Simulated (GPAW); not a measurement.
# SnS2 (Berndtite-2T) (P-3m1) in GPAW: settings compared

One crystal, SnS2 (Berndtite-2T), is run at these levels: PBE, LDA; tasks: band structure, equation of state.

Program: GPAW 26.7.0. These are calculated values, not measurements. Logs are shortened: lines on timing, memory, paths and dates and some standing lists are left out, and cuts for length are marked. The log counts tension as positive stress, the text compression.

### 1 The structure

Symmetry: P-3m1, No. 164, trigonal system. Conventional cell: a = 3.639 Å, b = 3.639 Å, c = 5.868 Å, α = 90.00°, β = 90.00°, γ = 120.00°. Sn (site symmetry -3m) has 6 S at 2.56 Å as nearest neighbours. Around S (site symmetry 3m) lie 3 Sn at 2.56 Å.

### 2 Band structure, PBE

run.py

```python
from ase.dft.bandgap import bandgap
from ase.io import read, write
from gpaw import GPAW

atoms = read('SnS2.xyz')

calc = GPAW(mode='lcao',
            h=0.2,
            basis='dzp',
            xc='PBE',
            kpts={'size': (6, 6, 3), 'gamma': True},
            occupations={'name': 'fermi-dirac', 'width': 0.05},
            convergence={'density': 1e-05, 'energy': 1e-05},
            maxiter=150,
            txt='gpaw.txt')
atoms.calc = calc
energy = atoms.get_potential_energy()
forces = atoms.get_forces()
calc.write('gs.gpw')
write('result.traj', atoms)
print(f'Energy: {energy:.6f} eV')
print('Forces (eV/A):')
print(forces.round(4))
print('Fermi level:', round(calc.get_fermi_level(), 4), 'eV')
print(f'Gap: {bandgap(calc)[0]:.4f} eV, direct: {bandgap(calc, direct=True)[0]:.4f} eV')

path = atoms.cell.bandpath('GMKGALHA,LM,KH', npoints=60, eps=1e-4)
bs_calc = calc.fixed_density(kpts=path, symmetry='off', txt='bands.txt')
bs = bs_calc.band_structure()
bs.write('bs.json')
print(f'Gap on the path: {bandgap(bs_calc)[0]:.4f} eV')
```

SnS2.xyz

```xyz
3
Lattice="3.6390000000 0.0000000000 0.0000000000 -1.8195000000 3.1514664444 0.0000000000 0.0000000000 0.0000000000 5.8680000000" Properties=species:S:1:pos:R:3 pbc="T T T"
Sn     0.0000000000      0.0000000000      0.0000000000
S      1.8195000002      1.0504888147      4.4010000000
S     -0.0000000002      2.1009776297      1.4670000000
```

Potentials or basis: GPAW PAW data sets (gpaw-data 1.2.1), lcao:dzp.

Started as:

```
$ OMP_NUM_THREADS=1 python run.py
```

gpaw.txt:

```text
__  _  _
 | _ |_)|_||  |
 |__||  | ||/\| - 26.7.0

Input parameters:
  mode=LCAO(),
  basis={'default': 'dzp'},
  convergence={'density': 1e-05, 'energy': 1e-05},
  h=0.2,
  kpts=MonkhorstPack(size=(6, 6, 3), gamma=True),
  maxiter=150,
  occupations=Occupations(name='fermi-dirac', width=0.05),
  xc=XC(name='PBE')

            S

         S

       Sn

Atoms  # Å, Bohr magnetons
|   | symbol |         x |        y |        z |    initial magnetic moments |
|---|--------|-----------|----------|----------|-----------------------------|
| 0 |     Sn |  0.000000 | 0.000000 | 0.000000 | ( 0.0000,  0.0000,  0.0000) |
| 1 |      S |  1.819500 | 1.050489 | 4.401000 | ( 0.0000,  0.0000,  0.0000) |
| 2 |      S | -0.000000 | 2.100978 | 1.467000 | ( 0.0000,  0.0000,  0.0000) |

Unit cell  # Å
| periodic |         x |        y |        z |  lengths |     angles |
|----------|-----------|----------|----------|----------|------------|
|      yes |  3.639000 | 0.000000 | 0.000000 | 3.639000 |  90.000000 |
|      yes | -1.819500 | 3.151466 | 0.000000 | 3.639000 |  90.000000 |
|      yes |  0.000000 | 0.000000 | 5.868000 | 5.868000 | 120.000000 |

Number of symmetries: 12
Symmetry operations  # r_c * U_cc + t_c -> r_c
|    | kind |            matrix            |
|----|------|------------------------------|
|  0 |  σ   |  1, 1, 0,  0,-1, 0,  0, 0, 1 |
|  1 |  S6  |  1, 1, 0, -1, 0, 0,  0, 0,-1 |
|  2 |  E   |  1, 0, 0,  0, 1, 0,  0, 0, 1 |
|  3 |  C2  |  1, 0, 0, -1,-1, 0,  0, 0,-1 |
|  4 |  C2  |  0, 1, 0,  1, 0, 0,  0, 0,-1 |
|  5 |  C3  |  0, 1, 0, -1,-1, 0,  0, 0, 1 |
|  6 |  S6  |  0,-1, 0,  1, 1, 0,  0, 0,-1 |
|  7 |  σ   |  0,-1, 0, -1, 0, 0,  0, 0, 1 |
|  8 |  σ   | -1, 0, 0,  1, 1, 0,  0, 0, 1 |
|  9 |  i   | -1, 0, 0,  0,-1, 0,  0, 0,-1 |
| 10 |  C3  | -1,-1, 0,  1, 0, 0,  0, 0, 1 |
| 11 |  C2  | -1,-1, 0,  0, 1, 0,  0, 0,-1 |

BZ-sampling:
  Number of BZ points: 108
  Number of IBZ points: 17

  Monkhorst-Pack size: [6, 6, 3]
  Monkhorst-Pack shift: [0.08333333333333333, 0.08333333333333333, 0.0]

K-points  # in reciprocal-cell coordinates
|     |                                coordinates |     weight |
|-----|--------------------------------------------|------------|
|   0 | (  0.00000000,   0.00000000,   0.00000000) | 0.00925926 |
|   1 | (  0.00000000,   0.00000000,   0.33333333) | 0.01851852 |
|   2 | (  0.16666667,   0.00000000,  -0.33333333) | 0.05555556 |
|   3 | (  0.16666667,   0.00000000,   0.00000000) | 0.05555556 |
|   4 | (  0.16666667,   0.00000000,   0.33333333) | 0.05555556 |
|   5 | (  0.33333333,  -0.16666667,   0.00000000) | 0.05555556 |
|   6 | (  0.33333333,  -0.16666667,   0.33333333) | 0.11111111 |
|   7 | (  0.33333333,   0.00000000,  -0.33333333) | 0.05555556 |
|   8 | (  0.33333333,   0.00000000,   0.00000000) | 0.05555556 |
|   9 | (  0.33333333,   0.00000000,   0.33333333) | 0.05555556 |
| ... |                                            |            |
|  16 | (  0.50000000,   0.50000000,   0.33333333) | 0.05555556 |

basis functions: 49
Spin-components: 1 (collinear spins)
Bands:           17
Projectors:      16
Spin-degeneracy: 2
Datatype:        <class 'complex'>

Parallelization:
  kpt:    1
  domain: 1
  band:   1

Density:
  Valence electrons: 26.0
  Components: 1
  Grid points: [16 16 28]
  Charge: 0.0  # |e|

[... 218 lines left out ...]
        l=1, rc=5.6719 Bohr: 5p-dz split-valence wave
        l=2, rc=2.5938 Bohr: 4d-dz split-valence wave
        l=2, rc=9.5469 Bohr: d-type Gaussian polarization
      Number of RI-basis functions 0

  S:
    name:    Sulfur
    Z:       16.0
    valence: 6
    core:    10
    charge:  0.0  # [|e|]
    compensation charges:
      type: gauss
      rc: 0.24  # [Å]
      lmax: 2
    cutoffs:
      filter: 1.77  # [Å]
      core: 1.66  # [Å]
    projectors
    | kind |    occ | energy [eV] | rcut [Å] |
    |------|--------|-------------|----------|
    |   3s |  2.000 |     -17.254 |    0.974 |
    |   3p |  4.000 |      -7.008 |    0.979 |
    |    s |        |       9.957 |    0.974 |
    |    p |        |      20.203 |    0.979 |
    |    d |        |       0.000 |    0.900 |

    LCAO basis set for S:
      Name: dzp
      File: <dir>
      Number of radial functions: 5
      Number of spherical harmonics: 13
        l=0, rc=5.5156 Bohr: 3s-sz confined orbital
        l=1, rc=6.9375 Bohr: 3p-sz confined orbital
        l=0, rc=3.0469 Bohr: 3s-dz split-valence wave
        l=1, rc=3.9375 Bohr: 3p-dz split-valence wave
        l=2, rc=6.9375 Bohr: d-type Gaussian polarization
      Number of RI-basis functions 0

Reference energy: -189725.933102  # eV

eigensolver:
  <gpaw.new.lcao.eigensolver.LCAOEigensolver object>
density mixing:
  MSR1-Mixer
  Pratt-step length: 0.05
  Maximum mixing coefficient: 0.75
  Old densities: 10
  SVD Regularization: 0.005
  Good broyden scale: 1.0
  Trust region scale: 1.0
  Backstep threshold: 4.0
  History deletion threshold: 6.0
  Fourier metric: weight=20.0, sigma=0.015

occupation numbers:
  Fermi-Dirac:
    width: 0.0500  # eV

FastPoissonSolver using
    Stencil: 8*3+1=25 point O(h^6) finite-difference Laplacian
    FFT axes: [np.int64(0), np.int64(1), np.int64(2)]
    FST axes: []

xc functional:
  name: PBE with 2 nearest neighbor stencil
interpolation: tri-quintic # 5. degree polynomial

convergence criteria:
- Maximum integral of absolute [dens]ity change: 1e-05 electrons / valence electron
- Maximum [total energy] change in last 3 cyles: 1e-05 eV / valence electron
- Maximum integral of absolute [eigenst]ate change: 4e-08 eV^2 / valence electron
maximum number of iterations: 150

SCF iterations
|iter     | |      energy | eigst |  dens |
|---------|-|-------------|-------|-------|
|iter:   1| |  -12.610740 |      c|       |
|iter:   2| |  -12.525700 |      c| -1.25 |
|iter:   3| |  -12.284537 |      c| -1.29 |
|iter:   4| |  -12.282352 |      c| -1.81 |
|iter:   5| |  -12.282255 |      c| -2.33 |
|iter:   6| |  -12.282248c|      c| -3.35 |
|iter:   7| |  -12.282248c|      c| -3.95 |
|iter:   8| |  -12.282248c|      c| -4.53 |
|iter:   9| |  -12.282248c|      c| -5.06c|

Converged in 9 steps
Energy contributions relative to reference atoms: (reference = -189725.933102)

Energy contributions:
  Kinetic:          34.166641
  Coulomb:         -30.629215
  Zero:              0.266085
  External:          0.000000
  Xc:              -16.085759
  Entropy:          -0.000000
  Spinorbit:         0.000000
  ----------------------------
  Free energy:     -12.282248
  Extrapolated:    -12.282248

dipole moment: (-6.057329, -10.491601, -19.535260)  # |e|*Ang

Fermi level: 5.584
Eigenvalues  # (at kpt = [0.000, 0.000, 0.000])
| band index |      eig [eV] | occ [0-2] |
|------------|---------------|-----------|
|          0 |       -16.245 |     2.000 |
|        ... |               |           |
|          5 |        -9.127 |     2.000 |
|          6 |        -6.993 |     2.000 |
|          7 |        -0.829 |     2.000 |
|          8 |         4.211 |     2.000 |
|          9 |         4.211 |     2.000 |
|         10 |         4.420 |     2.000 |
|         11 |         4.421 |     2.000 |
|         12 |         4.905 |     2.000 |
|         13 |         6.787 |     0.000 |
|         14 |         8.684 |     0.000 |
|         15 |        10.397 |     0.000 |
|         16 |        10.398 |     0.000 |

Gap: 1.390 eV
Transition (v -> c):
  (s=0, k=0, n=12, [0.00, 0.00, 0.00]) -> (s=0, k=16, n=13, [0.50, 0.50, 0.33])
Direct/indirect transitions are different
Direct gap: 1.881 eV
Transition at: (s=0, k=0, n=12, [0.00, 0.00, 0.00])

Forces  # eV/Ang
|        x |       y |        z |
|----------|---------|----------|
|  0.00000 | 0.00000 |  0.00000 |  # Sn   0
| -0.00000 | 0.00000 | -0.51641 |  # S    1
|  0.00000 | 0.00000 |  0.51641 |  # S    2

# Writing to gs.gpw (mode='')
```

It took 33 s on 1 thread of INTEL XEON PLATINUM 8581C at 2.10GHz (Emerald Rapids), shared host; peak memory 0.21 GiB.

What came out:

```yaml
Free_energy: -12.2822 eV
Largest_force: 0.516 eV/Å
Band_gap_on_the_k_mesh: 1.39 eV, indirect (least direct gap 1.88 eV)
Band_gap_along_the_path: 1.39 eV, indirect (least direct gap 1.88 eV)
```

Forces on the atoms (eV/Å):
```
Sn   0.000  0.000  0.000
S    0.000  0.000 -0.516
S    0.000  0.000  0.516
```

Levels at the corners of the path, in eV from the valence-band top:
| point | band 11 | band 12 | band 13 | band 14 | band 15 | band 16 |
| --- | --- | --- | --- | --- | --- | --- |
| Γ | -0.49 | -0.49 | 0.00 | 1.88 | 3.78 | 5.49 |
| M | -2.68 | -1.11 | -0.41 | 1.69 | 4.54 | 6.37 |
| K | -3.38 | -1.49 | -1.49 | 2.06 | 7.11 | 7.11 |
| Γ | -0.49 | -0.49 | 0.00 | 1.88 | 3.78 | 5.49 |
| A | -0.78 | -0.35 | -0.35 | 3.05 | 3.94 | 5.21 |
| L | -1.88 | -0.83 | -0.76 | 1.45 | 4.85 | 6.04 |
| H | -3.75 | -0.41 | -0.41 | 3.02 | 5.56 | 5.56 |
| A | -0.78 | -0.35 | -0.35 | 3.05 | 3.94 | 5.21 |
| L | -1.88 | -0.83 | -0.76 | 1.45 | 4.85 | 6.04 |
| M | -2.68 | -1.11 | -0.41 | 1.69 | 4.54 | 6.37 |
| K | -3.38 | -1.49 | -1.49 | 2.06 | 7.11 | 7.11 |
| H | -3.75 | -0.41 | -0.41 | 3.02 | 5.56 | 5.56 |

Caveat: the real-space grid adds noise to forces; spin-orbit coupling is left out, which moves the levels of the heavy elements; this functional lacks dispersion, which binds the layers, so the pressure and a relaxed spacing across them are unreliable; the basis of atomic orbitals isn't converged, which shifts pressures, moduli and gaps.

### 3 Equation of state, LDA

run.py

```python
from ase import Atoms
from ase.eos import EquationOfState
from ase.io import Trajectory
from ase.units import GPa
from gpaw import GPAW, PW, setup_paths

setup_paths.insert(0, '.')

atoms = Atoms(['Sn', 'S', 'S'],
              cell=[[3.639, 0.0, 0.0],
                    [-1.8195, 3.1514664444, 0.0],
                    [0.0, 0.0, 5.868]],
              scaled_positions=[[0.0, 0.0, 0.0],
                                [0.6666666667, 0.3333333333, 0.75],
                                [0.3333333333, 0.6666666667, 0.25]],
              pbc=True)

traj = Trajectory('eos.traj', 'w')
volumes, energies = [], []
for x in [0.94, 0.96, 0.98, 1.0, 1.02, 1.04, 1.06]:
    a = atoms.copy()
    a.set_cell(atoms.cell * x**(1 / 3), scale_atoms=True)
    calc = GPAW(mode=PW(600),
                xc='LDA',
                kpts={'size': (6, 6, 3), 'gamma': True},
                occupations={'name': 'fermi-dirac', 'width': 0.05},
                setups={'S': 'jth', 'Sn': 'jth'},
                nbands=-11,
                convergence={'density': 1e-05, 'energy': 1e-05},
                maxiter=150,
                txt=f'eos-{x:.2f}.txt')
    a.calc = calc
    energies.append(a.get_potential_energy(force_consistent=True))
    volumes.append(a.get_volume())
    p = -a.get_stress()[:3].mean() / GPa
    calc.write(f'eos-{x:.2f}.gpw')
    traj.write(a)
    print(f'{x:.2f} {volumes[-1]:10.4f} A^3 {energies[-1]:14.6f} eV {p:9.3f} GPa', flush=True)

v0, e0, B = EquationOfState(volumes, energies, eos='birchmurnaghan').fit()
print(f'V0 = {v0:.4f} A^3, E0 = {e0:.6f} eV, B0 = {B / GPa:.2f} GPa')
```

Potentials or basis: JTH PAW 2.0, LDA, pw.

Started as:

```
$ OMP_NUM_THREADS=1 python run.py
```

Run time: 1.8 min. Hardware: 1 thread of Arm Neoverse V2, shared host; peak memory 0.26 GiB.

The run converged. Its results:

```
Equilibrium volume                        : 22.25 Å³/atom
Bulk modulus at fixed shape and positions : 86 GPa
Pressure derivative of the bulk modulus   : 4.9
```

Energy against volume, from the lowest point:
```csv
volume (Å³/atom),energy (meV/atom)
21.086,17.74
21.535,6.23
21.983,0.27
22.432,0.00
22.880,4.06
23.329,12.20
23.778,24.18
```

Caveat: the program truncates these outside data sets; the cell was scaled at fixed shape and fractional positions, which overstates the stiffness of a crystal with free parameters, most of all of layers and chains.
